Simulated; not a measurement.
S in its lowest state found on the top face of a (100) slab of Ni3Sn (Fm-3m (No. 225)), 6 planes, outer planes NiSn (top) and Ni (bottom); 1 a cell of 17.63 Å², its atoms last:

```xyz
13
Lattice="4.1988 0.0000 0.0000 0.0000 4.1988 0.0000 0.0000 0.0000 26.4224" Properties=species:S:1:pos:R:3 pbc="T T T"
Ni    2.0994    0.0000    8.5000
Ni    0.0000    2.0994    8.5000
Ni    0.0000    0.0000    9.9845
Sn    2.0994    2.0994    9.9845
Ni    0.0000    2.0994   11.4690
Ni    2.0994    0.0000   11.4690
Ni    2.1136    2.0851   12.9442
Sn   -0.0165    0.0165   12.9465
Ni    2.0786   -0.0794   14.4320
Ni    0.0794    2.1202   14.4320
Ni   -0.0384    0.0384   15.8400
Sn    2.2448    1.9540   16.0542
S     0.8513    3.3474   17.5495
```

All numbers below come from DFT PBE, scalar-relativistic, plane waves, PAW. Plane waves to 420 eV, a k mesh through Γ of 7×7×1 on the computed 13-atom cell and Gaussian smearing (0.10 eV); no spin polarisation. The cell repeats along c with a dipole correction in the vacuum.

The clean top face has a work function of 4.35 eV. Adsorption changes the slab's dipole along +c by Δp = -0.1103 e·Å a cell (-0.53 D an adsorbate).

Problem. What change of work function does the Helmholtz equation give?

Solution. A sheet of dipoles makes a step in an electron's potential energy of −e·Δp/(ε0·A), and e/ε0 = 180.95 eV·Å for Δp in e·Å: −180.95 × (-0.1103)/17.63 = +1.13 eV. This is the change of φ(top) − φ(bottom). If the bottom face is unmoved, φ(top) becomes 5.48 eV.

Problem. How does that compare with the calculation?

Solution. φ(top) changes by +1.14 eV and φ(bottom) by +0.01 eV, so their difference changes by +1.13 eV. The bottom face hardly moves.

Problem. What does the sign say about the electrons?

Solution. The change of dipole points into the surface (negative end outward), so the work function rises. Electrons gather on the vacuum side. Δp also holds the adsorbate's own dipole and the moves of the surface atoms, so it isn't a charge transfer alone.

Spin polarisation was left out, and a magnetic state may lie lower.

Cost: 3 runs of about 20 core-minutes in all, on Intel Xeon Platinum 8488C (Sapphire Rapids) (shared hosts).